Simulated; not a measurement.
## Rb-85 fingerprints of the forms of RbPH2O4

Method: Kohn–Sham DFT, r2SCAN, plane waves and PAW, scalar-relativistic, 500 eV cutoff. Q(Rb-85) = 276.0 mb, I = 5/2. The cells come from the Materials Project (computed, not necessarily observed phases), with the atoms as given. Calculated pressures reach 3 GPa in size and forces 0.4 eV/Å in them. Spin–orbit coupling is left out.

Task: A calculated Rb-85 parameter set reads: |C_Q| = 19.5 MHz, η = 0.59. Which structure does it belong to?
A. I-42d, 16 atoms in the cell run; Rb site: 8 O at 3.00–3.13 Å
B. Fdd2, 16 atoms in the cell run; Rb site: 8 O at 2.91–3.05 Å

Result: B. RbPH2O4 in Fdd2 gives |C_Q| = 19.5 MHz, η = 0.59; there Rb has 8 O at 2.91–3.05 Å. RbPH2O4 in I-42d gives |C_Q| = 15.3 MHz, η = 0.00; there Rb has 8 O at 3.00–3.13 Å.

Cost: of two timed runs behind this (inputs of 16 atoms), the shorter took 40 s of wall time and the longer 93 s, on one thread of Arm Neoverse V1. The hosts were shared, and the program was a development build.
